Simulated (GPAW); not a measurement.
# TiC (Fm-3m) in GPAW: a series of runs, part 2 of 2

GPAW 26.7.0. Earlier steps stand in the parts before.

## Step 3: Relaxation of cell and atoms, revPBE+D3(BJ)

The input, run.py:

```python
from ase import Atoms
from ase.calculators.mixing import SumCalculator
from ase.filters import FrechetCellFilter
from ase.io import write
from ase.optimize import FIRE
from dftd3.ase import DFTD3
from gpaw import GPAW, PW

atoms = Atoms(['Ti', 'C'],
              cell=[[0.0, 2.1657188437, 2.1657188437],
                    [2.1657188437, 0.0, 2.1657188437],
                    [2.1657188437, 2.1657188437, 0.0]],
              scaled_positions=[[0.0, 0.0, 0.0],
                                [0.5, 0.5, 0.5]],
              pbc=True)

calc = GPAW(mode=PW(800),
            xc='revPBE',
            kpts={'size': (11, 11, 11), 'gamma': True},
            occupations={'name': 'fermi-dirac', 'width': 0.05},
            nbands=18,
            convergence={'density': 1e-05, 'forces': 0.0001},
            maxiter=150,
            txt='gpaw.txt')
atoms.calc = SumCalculator([calc, DFTD3(method='revpbe', damping='d3bj')])
opt = FIRE(FrechetCellFilter(atoms), trajectory='relax.traj', logfile='-')
done = opt.run(fmax=0.01, steps=40)
calc.write('gs.gpw')
write('result.traj', atoms)
print('Converged:', done)
print('Cell:', atoms.cell.cellpar().round(4))
print('Volume:', round(atoms.get_volume(), 4))
print(atoms.get_scaled_positions().round(5))
```

Potentials or basis: the program's PAW data sets (release 1.2.1) made for this functional, pw.

On the command line:

```
OMP_NUM_THREADS=1 python run.py
```

gpaw.txt:

```text
__  _  _
 | _ |_)|_||  |
 |__||  | ||/\| - 26.7.0

Input parameters:
  mode=PW(ecut=800.0),
  convergence={'density': 1e-05, 'forces': 0.0001},
  kpts=MonkhorstPack(size=(11, 11, 11), gamma=True),
  maxiter=150,
  nbands=18,
  occupations=Occupations(name='fermi-dirac', width=0.05),
  xc=XC(name='revPBE')

Diagonalizing LCAO Hamiltonian
Converting LCAO to pw mode

              C

       Ti

Atoms  # Å, Bohr magnetons
|   | symbol |        x |        y |        z |    initial magnetic moments |
|---|--------|----------|----------|----------|-----------------------------|
| 0 |     Ti | 0.000000 | 0.000000 | 0.000000 | ( 0.0000,  0.0000,  0.0000) |
| 1 |      C | 2.165719 | 2.165719 | 2.165719 | ( 0.0000,  0.0000,  0.0000) |

Unit cell  # Å
| periodic |        x |        y |        z |  lengths |    angles |
|----------|----------|----------|----------|----------|-----------|
|      yes | 0.000000 | 2.165719 | 2.165719 | 3.062789 | 60.000000 |
|      yes | 2.165719 | 0.000000 | 2.165719 | 3.062789 | 60.000000 |
|      yes | 2.165719 | 2.165719 | 0.000000 | 3.062789 | 60.000000 |

Number of symmetries: 48
Symmetry operations  # r_c * U_cc + t_c -> r_c
|    | kind |            matrix            |
|----|------|------------------------------|
|  0 |  σ   |  1, 0, 0,  1, 0,-1,  1,-1, 0 |
|  1 |  C2  |  1, 0, 0,  1,-1, 0,  1, 0,-1 |
|  2 |  E   |  1, 0, 0,  0, 1, 0,  0, 0, 1 |
|  3 |  σ   |  1, 0, 0,  0, 0, 1,  0, 1, 0 |
|  4 |  C4  |  1, 0,-1,  1, 0, 0,  1,-1, 0 |
|  5 |  S6  |  1, 0,-1,  1,-1, 0,  1, 0, 0 |
|  6 |  σ   |  1, 0,-1,  0, 1,-1,  0, 0,-1 |
|  7 |  C3  |  1, 0,-1,  0, 0,-1,  0, 1,-1 |
|  8 |  S6  |  1,-1, 0,  1, 0, 0,  1, 0,-1 |
[... 245 lines left out ...]
       Ti

Atoms  # Å, Bohr magnetons
|   | symbol |        x |         y |        z |    initial magnetic moments |
|---|--------|----------|-----------|----------|-----------------------------|
| 0 |     Ti | 0.000000 | -0.000000 | 0.000000 | ( 0.0000,  0.0000,  0.0000) |
| 1 |      C | 2.159035 |  2.159035 | 2.159035 | ( 0.0000,  0.0000,  0.0000) |

Unit cell  # Å
| periodic |        x |        y |        z |  lengths |    angles |
|----------|----------|----------|----------|----------|-----------|
[... 821 lines left out ...]
|    | kind |            matrix            |
|----|------|------------------------------|
|  0 |  σ   |  1, 0, 0,  1, 0,-1,  1,-1, 0 |
|  1 |  C2  |  1, 0, 0,  1,-1, 0,  1, 0,-1 |
|  2 |  E   |  1, 0, 0,  0, 1, 0,  0, 0, 1 |
|  3 |  σ   |  1, 0, 0,  0, 0, 1,  0, 1, 0 |
|  4 |  C4  |  1, 0,-1,  1, 0, 0,  1,-1, 0 |
|  5 |  S6  |  1, 0,-1,  1,-1, 0,  1, 0, 0 |
|  6 |  σ   |  1, 0,-1,  0, 1,-1,  0, 0,-1 |
|  7 |  C3  |  1, 0,-1,  0, 0,-1,  0, 1,-1 |
|  8 |  S6  |  1,-1, 0,  1, 0, 0,  1, 0,-1 |
[... 173 lines left out ...]
SCF iterations
|iter     | |      energy | eigst |  dens |force |
|---------|-|-------------|-------|-------|------|
|iter:   1| |  -16.751018 | -4.42 |       |      |
|iter:   2| |  -16.751018 | -7.46c| -3.74 |      |
|iter:   3| |  -16.751016c| -6.69 | -3.78 |      |
|iter:   4| |  -16.751016c| -7.63c| -4.35 |      |
|iter:   5| |  -16.751016c| -8.01c| -4.98 |      |
|iter:   6| |  -16.751016c| -8.62c| -5.57c|      |
|iter:   7| |  -16.751015c| -9.31c| -5.96c|-25.29c|
[... 41 lines left out ...]
Stress tensor  # eV/Ang^3
|         x |         y |         z |
|-----------|-----------|-----------|
| -0.107293 | -0.000000 | -0.000000 |
| -0.000000 | -0.107293 | -0.000000 |
| -0.000000 | -0.000000 | -0.107293 |

Forces  # eV/Ang
|        x |        y |        z |
|----------|----------|----------|
| -0.00000 | -0.00000 | -0.00000 |  # Ti   0
| -0.00000 |  0.00000 | -0.00000 |  # C    1

Interpolating wave functions to new cell

              C
[... 253 lines left out ...]
Stress tensor  # eV/Ang^3
|         x |         y |         z |
|-----------|-----------|-----------|
| -0.105769 | -0.000000 |  0.000000 |
| -0.000000 | -0.105769 | -0.000000 |
|  0.000000 | -0.000000 | -0.105769 |

Forces  # eV/Ang
|        x |        y |        z |
|----------|----------|----------|
| -0.00000 |  0.00000 | -0.00000 |  # Ti   0
|  0.00000 | -0.00000 |  0.00000 |  # C    1

Interpolating wave functions to new cell

              C
[... 808 lines left out ...]
       Ti

Atoms  # Å, Bohr magnetons
|   | symbol |        x |        y |         z |    initial magnetic moments |
|---|--------|----------|----------|-----------|-----------------------------|
| 0 |     Ti | 0.000000 | 0.000000 | -0.000000 | ( 0.0000,  0.0000,  0.0000) |
| 1 |      C | 2.138169 | 2.138169 |  2.138169 | ( 0.0000,  0.0000,  0.0000) |

Unit cell  # Å
| periodic |         x |         y |        z |  lengths |    angles |
|----------|-----------|-----------|----------|----------|-----------|
|      yes | -0.000000 |  2.138169 | 2.138169 | 3.023827 | 60.000000 |
|      yes |  2.138169 | -0.000000 | 2.138169 | 3.023827 | 60.000000 |
|      yes |  2.138169 |  2.138169 | 0.000000 | 3.023827 | 60.000000 |

Number of symmetries: 48
Symmetry operations  # r_c * U_cc + t_c -> r_c
|    | kind |            matrix            |
|----|------|------------------------------|
|  0 |  σ   |  1, 0, 0,  1, 0,-1,  1,-1, 0 |
|  1 |  C2  |  1, 0, 0,  1,-1, 0,  1, 0,-1 |
|  2 |  E   |  1, 0, 0,  0, 1, 0,  0, 0, 1 |
|  3 |  σ   |  1, 0, 0,  0, 0, 1,  0, 1, 0 |
|  4 |  C4  |  1, 0,-1,  1, 0, 0,  1,-1, 0 |
|  5 |  S6  |  1, 0,-1,  1,-1, 0,  1, 0, 0 |
|  6 |  σ   |  1, 0,-1,  0, 1,-1,  0, 0,-1 |
|  7 |  C3  |  1, 0,-1,  0, 0,-1,  0, 1,-1 |
|  8 |  S6  |  1,-1, 0,  1, 0, 0,  1, 0,-1 |
[... 231 lines left out ...]
Forces  # eV/Ang
|       x |        y |        z |
|---------|----------|----------|
| 0.00000 | -0.00000 | -0.00000 |  # Ti   0
| 0.00000 | -0.00000 | -0.00000 |  # C    1

# Writing to gs.gpw (mode='')
```

Wall time 2 min (1 thread of Intel Xeon Platinum 8259CL at 2.50GHz (Skylake/Cascade Lake), shared host); peak memory 0.3 GiB.

What came out:

```
Free energy                            : -18.5395 eV
Relaxed volume                         : 9.78 Å³/atom
Relaxed cell                           : a = 3.024 Å, b = 3.024 Å, c = 3.024 Å, α = 60.00°, β = 60.00°, γ = 60.00°
Space group after relaxing (to 0.05 Å) : Fm-3m (No. 225)
Energy gained by relaxing              : 10.9 meV/atom
Ionic steps                            : 10
Pressure after relaxing                : -0.1 GPa
Band gap on the k mesh                 : none (metal or under the smearing width)
Dispersion energy per atom             : -0.887 eV
```

Step by step:
| step | energy change (eV) | largest force (eV/Å) | pressure (GPa) | volume (Å³) |
| --- | --- | --- | --- | --- |
| 1 | 0.0000 | 0.0000 | -9.75 | 20.32 |
| 2 | -0.0095 | 0.0000 | -7.56 | 20.13 |
| 3 | -0.0198 | 0.0000 | -3.47 | 19.80 |
| 4 | -0.0205 | 0.0000 | 1.79 | 19.42 |
| 5 | -0.0206 | 0.0000 | 1.68 | 19.42 |
| 6 | -0.0209 | 0.0000 | 1.46 | 19.44 |
| 7 | -0.0211 | 0.0000 | 1.15 | 19.46 |
| 8 | -0.0214 | 0.0000 | 0.77 | 19.49 |
| 9 | -0.0216 | 0.0000 | 0.34 | 19.52 |
| 10 | -0.0217 | 0.0000 | -0.10 | 19.55 |

Final structure:
```
CELL_PARAMETERS angstrom
0.00000 2.13817 2.13817
2.13817 0.00000 2.13817
2.13817 2.13817 0.00000
ATOMIC_POSITIONS crystal
Ti 0.00000 0.00000 0.00000
C 0.50000 0.50000 0.50000
```

Caveat: the real-space grid changes only in steps as the cell moves; pairwise dispersion overbinds metals, which lowers pressure and volume.

## Step 4: Relaxation of cell and atoms, revPBE+D4

The input, run.py:

```python
from ase.calculators.mixing import SumCalculator
from ase.filters import FrechetCellFilter
from ase.io import read, write
from ase.optimize import BFGS
from dftd4.ase import DFTD4
from gpaw import GPAW, PW

atoms = read('POSCAR')

calc = GPAW(mode=PW(800),
            xc='revPBE',
            kpts={'size': (11, 11, 11), 'gamma': True},
            occupations={'name': 'fermi-dirac', 'width': 0.05},
            nbands=18,
            convergence={'density': 1e-05, 'forces': 0.0001},
            maxiter=150,
            txt='gpaw.txt')
atoms.calc = SumCalculator([calc, DFTD4(method='revpbe')])
opt = BFGS(FrechetCellFilter(atoms), trajectory='relax.traj', logfile='-')
done = opt.run(fmax=0.01, steps=40)
calc.write('gs.gpw')
write('result.traj', atoms)
print('Converged:', done)
print('Cell:', atoms.cell.cellpar().round(4))
print('Volume:', round(atoms.get_volume(), 4))
print(atoms.get_scaled_positions().round(5))
```

The input, POSCAR:

```
TiC
1.0
    0.0000000000      2.1657188437      2.1657188437
    2.1657188437      0.0000000000      2.1657188437
    2.1657188437      2.1657188437      0.0000000000
Ti C
1 1
Direct
    0.0000000000      0.0000000000      0.0000000000
    0.5000000000      0.5000000000      0.5000000000
```

Potentials or basis: the program's PAW data sets (release 1.2.1) made for this functional, pw.

On the command line:

```
OMP_NUM_THREADS=1 python run.py
```

gpaw.txt:

```text
__  _  _
 | _ |_)|_||  |
 |__||  | ||/\| - 26.7.0

Input parameters:
  mode=PW(ecut=800.0),
  convergence={'density': 1e-05, 'forces': 0.0001},
  kpts=MonkhorstPack(size=(11, 11, 11), gamma=True),
  maxiter=150,
  nbands=18,
  occupations=Occupations(name='fermi-dirac', width=0.05),
  xc=XC(name='revPBE')

Diagonalizing LCAO Hamiltonian
Converting LCAO to pw mode

              C

       Ti

Atoms  # Å, Bohr magnetons
|   | symbol |        x |        y |        z |    initial magnetic moments |
|---|--------|----------|----------|----------|-----------------------------|
| 0 |     Ti | 0.000000 | 0.000000 | 0.000000 | ( 0.0000,  0.0000,  0.0000) |
| 1 |      C | 2.165719 | 2.165719 | 2.165719 | ( 0.0000,  0.0000,  0.0000) |

Unit cell  # Å
| periodic |        x |        y |        z |  lengths |    angles |
|----------|----------|----------|----------|----------|-----------|
|      yes | 0.000000 | 2.165719 | 2.165719 | 3.062789 | 60.000000 |
|      yes | 2.165719 | 0.000000 | 2.165719 | 3.062789 | 60.000000 |
|      yes | 2.165719 | 2.165719 | 0.000000 | 3.062789 | 60.000000 |

Number of symmetries: 48
Symmetry operations  # r_c * U_cc + t_c -> r_c
|    | kind |            matrix            |
|----|------|------------------------------|
|  0 |  σ   |  1, 0, 0,  1, 0,-1,  1,-1, 0 |
|  1 |  C2  |  1, 0, 0,  1,-1, 0,  1, 0,-1 |
|  2 |  E   |  1, 0, 0,  0, 1, 0,  0, 0, 1 |
|  3 |  σ   |  1, 0, 0,  0, 0, 1,  0, 1, 0 |
|  4 |  C4  |  1, 0,-1,  1, 0, 0,  1,-1, 0 |
|  5 |  S6  |  1, 0,-1,  1,-1, 0,  1, 0, 0 |
|  6 |  σ   |  1, 0,-1,  0, 1,-1,  0, 0,-1 |
|  7 |  C3  |  1, 0,-1,  0, 0,-1,  0, 1,-1 |
|  8 |  S6  |  1,-1, 0,  1, 0, 0,  1, 0,-1 |
|  9 |  C4  |  1,-1, 0,  1, 0,-1,  1, 0, 0 |
| 10 |  C3  |  1,-1, 0,  0,-1, 1,  0,-1, 0 |
| 11 |  σ   |  1,-1, 0,  0,-1, 0,  0,-1, 1 |
| 12 |  σ   |  0, 1, 0,  1, 0, 0,  0, 0, 1 |
| 13 |  C4  |  0, 1, 0,  0, 1,-1, -1, 1, 0 |
| 14 |  C3  |  0, 1, 0,  0, 0, 1,  1, 0, 0 |
| 15 |  S6  |  0, 1, 0, -1, 1, 0,  0, 1,-1 |
| 16 |  C2  |  0, 1,-1,  1, 0,-1,  0, 0,-1 |
| 17 |  σ   |  0, 1,-1,  0, 1, 0, -1, 1, 0 |
| 18 |  S4  |  0, 1,-1,  0, 0,-1,  1, 0,-1 |
| 19 |  C4  |  0, 1,-1, -1, 1, 0,  0, 1, 0 |
| 20 |  C3  |  0, 0, 1,  1, 0, 0,  0, 1, 0 |
| 21 |  σ   |  0, 0, 1,  0, 1, 0,  1, 0, 0 |
| 22 |  S6  |  0, 0, 1,  0,-1, 1, -1, 0, 1 |
| 23 |  C4  |  0, 0, 1, -1, 0, 1,  0,-1, 1 |
| 24 |  S4  |  0, 0,-1,  1, 0,-1,  0, 1,-1 |
| 25 |  C3  |  0, 0,-1,  0, 1,-1,  1, 0,-1 |
| 26 |  C2  |  0, 0,-1,  0,-1, 0, -1, 0, 0 |
| 27 |  S6  |  0, 0,-1, -1, 0, 0,  0,-1, 0 |
| 28 |  S4  |  0,-1, 1,  1,-1, 0,  0,-1, 0 |
| 29 |  C4  |  0,-1, 1,  0, 0, 1, -1, 0, 1 |
| 30 |  C2  |  0,-1, 1,  0,-1, 0,  1,-1, 0 |
| 31 |  σ   |  0,-1, 1, -1, 0, 1,  0, 0, 1 |
| 32 |  C3  |  0,-1, 0,  1,-1, 0,  0,-1, 1 |
| 33 |  S6  |  0,-1, 0,  0, 0,-1, -1, 0, 0 |
| 34 |  S4  |  0,-1, 0,  0,-1, 1,  1,-1, 0 |
| 35 |  C2  |  0,-1, 0, -1, 0, 0,  0, 0,-1 |
| 36 |  C2  | -1, 1, 0,  0, 1, 0,  0, 1,-1 |
| 37 |  S6  | -1, 1, 0,  0, 1,-1,  0, 1, 0 |
| 38 |  S4  | -1, 1, 0, -1, 0, 1, -1, 0, 0 |
| 39 |  C3  | -1, 1, 0, -1, 0, 0, -1, 0, 1 |
| 40 |  S6  | -1, 0, 1,  0, 0, 1,  0,-1, 1 |
| 41 |  C2  | -1, 0, 1,  0,-1, 1,  0, 0, 1 |
| 42 |  C3  | -1, 0, 1, -1, 1, 0, -1, 0, 0 |
| 43 |  S4  | -1, 0, 1, -1, 0, 0, -1, 1, 0 |
| 44 |  C2  | -1, 0, 0,  0, 0,-1,  0,-1, 0 |
| 45 |  i   | -1, 0, 0,  0,-1, 0,  0, 0,-1 |
| 46 |  σ   | -1, 0, 0, -1, 1, 0, -1, 0, 1 |
| 47 |  C2  | -1, 0, 0, -1, 0, 1, -1, 1, 0 |
[... 189 lines left out ...]
Stress tensor  # eV/Ang^3
|         x |         y |         z |
|-----------|-----------|-----------|
| -0.027371 |  0.000000 |  0.000000 |
|  0.000000 | -0.027371 | -0.000000 |
|  0.000000 | -0.000000 | -0.027371 |

Forces  # eV/Ang
|       x |       y |       z |
|---------|---------|---------|
| 0.00000 | 0.00000 | 0.00000 |  # Ti   0
| 0.00000 | 0.00000 | 0.00000 |  # C    1

Diagonalizing LCAO Hamiltonian
Converting LCAO to pw mode

              C

       Ti

Atoms  # Å, Bohr magnetons
|   | symbol |         x |        y |        z |    initial magnetic moments |
|---|--------|-----------|----------|----------|-----------------------------|
| 0 |     Ti | -0.000000 | 0.000000 | 0.000000 | ( 0.0000,  0.0000,  0.0000) |
| 1 |      C |  2.160585 | 2.160585 | 2.160585 | ( 0.0000,  0.0000,  0.0000) |

Unit cell  # Å
| periodic |        x |        y |        z |  lengths |    angles |
|----------|----------|----------|----------|----------|-----------|
|      yes | 0.000086 | 2.160542 | 2.160542 | 3.055468 | 59.997358 |
|      yes | 2.160542 | 0.000086 | 2.160542 | 3.055468 | 59.997358 |
|      yes | 2.160542 | 2.160542 | 0.000086 | 3.055468 | 59.997358 |
[... 206 lines left out ...]
Stress tensor  # eV/Ang^3
|         x |         y |         z |
|-----------|-----------|-----------|
| -0.039337 |  0.000045 |  0.000045 |
|  0.000045 | -0.039337 |  0.000045 |
|  0.000045 |  0.000045 | -0.039337 |

Forces  # eV/Ang
|        x |       y |        z |
|----------|---------|----------|
|  0.00000 | 0.00000 | -0.00000 |  # Ti   0
| -0.00000 | 0.00000 |  0.00000 |  # C    1

Interpolating wave functions to new cell

              C

       Ti

Atoms  # Å, Bohr magnetons
|   | symbol |         x |         y |         z |    initial magnetic moments |
|---|--------|-----------|-----------|-----------|-----------------------------|
| 0 |     Ti | -0.000000 | -0.000000 | -0.000000 | ( 0.0000,  0.0000,  0.0000) |
| 1 |      C |  2.150439 |  2.150439 |  2.150439 | ( 0.0000,  0.0000,  0.0000) |

Unit cell  # Å
| periodic |        x |        y |        z |  lengths |    angles |
|----------|----------|----------|----------|----------|-----------|
|      yes | 0.000300 | 2.150289 | 2.150289 | 3.040968 | 59.990755 |
|      yes | 2.150289 | 0.000300 | 2.150289 | 3.040968 | 59.990755 |
|      yes | 2.150289 | 2.150289 | 0.000300 | 3.040968 | 59.990755 |
[... 205 lines left out ...]
Stress tensor  # eV/Ang^3
|         x |         y |         z |
|-----------|-----------|-----------|
| -0.064207 |  0.000159 |  0.000159 |
|  0.000159 | -0.064207 |  0.000159 |
|  0.000159 |  0.000159 | -0.064207 |

Forces  # eV/Ang
|        x |       y |       z |
|----------|---------|---------|
|  0.00000 | 0.00000 | 0.00000 |  # Ti   0
| -0.00000 | 0.00000 | 0.00000 |  # C    1

# Writing to gs.gpw (mode='')
```

It took 1.7 min on 1 thread of Intel Xeon Platinum 8259CL at 2.50GHz (Skylake/Cascade Lake), shared host; peak memory 0.27 GiB.

What came out:

```
Free energy                            : -17.8447 eV
Relaxed volume                         : 9.94 Å³/atom
Relaxed cell                           : a = 3.041 Å, b = 3.041 Å, c = 3.041 Å, α = 59.99°, β = 59.99°, γ = 59.99°
Space group after relaxing (to 0.05 Å) : Fm-3m (No. 225)
Energy gained by relaxing              : 2.9 meV/atom
Ionic steps                            : 3
Pressure after relaxing                : 0.1 GPa
Band gap on the k mesh                 : none (metal or under the smearing width)
Dispersion energy per atom             : -0.526 eV
```

The path:
| step | energy change (eV) | largest force (eV/Å) | pressure (GPa) | volume (Å³) |
| --- | --- | --- | --- | --- |
| 1 | 0.0000 | 0.0000 | -5.33 | 20.32 |
| 2 | -0.0036 | 0.0000 | -3.57 | 20.17 |
| 3 | -0.0058 | 0.0000 | 0.08 | 19.88 |

Final structure:
```yaml
crystal:
  lattice:
    - [0.00030, 2.15029, 2.15029]
    - [2.15029, 0.00030, 2.15029]
    - [2.15029, 2.15029, 0.00030]
  atoms:
    - { symbol: Ti, position: [0.00000, 0.00000, 0.00000] }
    - { symbol: C, position: [0.50000, 0.50000, 0.50000] }
```

Levels at points of the mesh, in eV from the Fermi level:
```csv
k point,band 4,band 5,band 6,band 7,band 8,band 9,band 10,band 11,band 12,band 13
"(0.00, 0.00, 0.00)",-32.65,-12.60,0.65,0.65,0.65,1.63,1.63,1.63,1.71,1.71
```

Caveat: the real-space grid changes only in steps as the cell moves; pairwise dispersion overbinds metals, which lowers pressure and volume.

## Step 5: The runs side by side

```tsv
task	level	potentials or basis	cell	smearing	optimizer	fmax	max steps	convergence	gap on the mesh (eV)	pressure (GPa)	relaxed volume (Å³/atom)
single point	PBE+D4	GPAW PAW data sets (gpaw-data 1.2.1), pw	atoms moved at random, drawn with an rms of 0.15 Å	improved-tetrahedron-method	-	-	-	-	0.04	7.4	-
relaxation of cell and atoms	revPBE+D3(BJ)	the program's PAW data sets (release 1.2.1) made for this functional, pw	relaxed	fermi-dirac 0.05 eV	FIRE	0.01 eV/Å	40	density=1e-05 forces=0.0001	none	-0.1	9.78
relaxation of cell and atoms	revPBE+D4	the program's PAW data sets (release 1.2.1) made for this functional, pw	relaxed	fermi-dirac 0.05 eV	BFGS	0.01 eV/Å	40	density=1e-05 forces=0.0001	none	0.1	9.94
```

Alike in all rows: no spin polarisation; k mesh 11 × 11 × 11; cutoff (eV) 800.

Caveats: the real-space grid changes only in steps as the cell moves (some runs); pairwise dispersion overbinds metals, which lowers pressure and volume (some runs); an odd mesh through Γ misses points on the zone boundary, where band edges often lie (some runs); forces of over 1 eV/Å show positions far from the minimum, so gaps and moduli don't describe the material at rest (some runs).

Total energies depend on the potentials used, so only differences within one code and one set of settings carry meaning.
